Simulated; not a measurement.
Te2Mo:

```
CELL_PARAMETERS angstrom
6.34645 0.00000 0.00000
0.00000 3.49422 0.00000
-0.54903 0.00000 14.85616
ATOMIC_POSITIONS crystal
Te 0.06309 0.50000 0.40139
Te 0.93626 0.00000 0.59892
Te 0.56720 0.00000 0.36206
Te 0.43254 0.50000 0.63827
Te 0.09105 0.00000 0.13792
Te 0.90945 0.50000 0.86175
Te 0.58109 0.50000 0.09855
Te 0.41935 0.00000 0.90115
Mo 0.31969 0.00000 0.50683
Mo 0.67978 0.50000 0.49352
Mo 0.18149 0.50000 0.00653
Mo 0.81900 0.00000 0.99309
```

The cell is a database's computed one.

| Property | Result |
| --- | --- |
| Program | unnamed code |
| Task | relaxation of cell and atoms |
| Functional | RPBE |
| Dispersion | D3(BJ) |
| Potentials or basis | built-in PAW |
| Cutoff | 420 eV (not typed: the program's choice for these potentials) |
| k mesh | 4 × 8 × 2 |
| Occupations | fermi-dirac, width 0.05 eV |
| Spin | no spin polarisation |

At the start: volume 27.45 Å³/atom.

Problem. How do energy, volume and symmetry change on relaxing?

Solution. It ends after 11 steps and the volume is 18.85 Å³/atom (-31.3 %); space group P2_1/m (No. 11, to 0.05 Å).

The path:
| step | energy change (eV) | largest force (eV/Å) | volume (Å³) |
| --- | --- | --- | --- |
| 1 | 0.0000 | 1.2018 | 329.45 |
| 2 | -2.8438 | 1.5323 | 292.65 |
| 3 | -4.4203 | 1.6966 | 265.97 |
| 4 | -6.0015 | 1.0910 | 240.03 |
| 5 | -6.6411 | 0.5592 | 226.56 |
| 6 | -6.6899 | 0.6821 | 222.66 |
| 7 | -6.8525 | 0.2810 | 225.84 |
| 8 | -6.8590 | 0.0365 | 226.01 |
| 9 | -6.8594 | 0.0095 | 226.17 |
| 10 | -6.8594 | 0.0035 | 226.24 |
| 11 | -6.8430 | 0.0029 | 226.24 |

Final structure:
```
CELL_PARAMETERS angstrom
5.94023 0.00000 -0.24466
0.00000 3.14587 0.00000
-1.08660 0.00000 12.15118
ATOMIC_POSITIONS crystal
Te 0.02950 0.50000 0.38070
Te 0.97050 0.00000 0.61930
Te 0.53656 0.00000 0.33052
Te 0.46344 0.50000 0.66948
Te 0.10057 0.00000 0.17096
Te 0.89943 0.50000 0.82904
Te 0.60362 0.50000 0.11890
Te 0.39638 0.00000 0.88110
Mo 0.31554 0.00000 0.50454
Mo 0.68446 0.50000 0.49546
Mo 0.18847 0.50000 0.01101
Mo 0.81153 0.00000 0.98899
```

Caveat: the volume moved by over 15 %; the plane-wave basis is chosen anew once the cell has moved, so the energies of steps on either side of that aren't comparable; the PAW data sets come from PBE, with cores solved anew for the run's functional, which leaves a small shift of forces and pressure.

A run of the RPBE+D3(BJ) cell relaxation behind this (12 atoms in its input) took 6.9 min of wall time on 4 threads of Arm Neoverse V1, with a peak memory of 1.5 GiB. Command: `dft run input.yaml --threads 4 --pin off --max-ram 11264MiB --backend cpu --events-out ev --progress --plain --runs-dir out`. The host was shared, so the time is rough. The program was a development build.
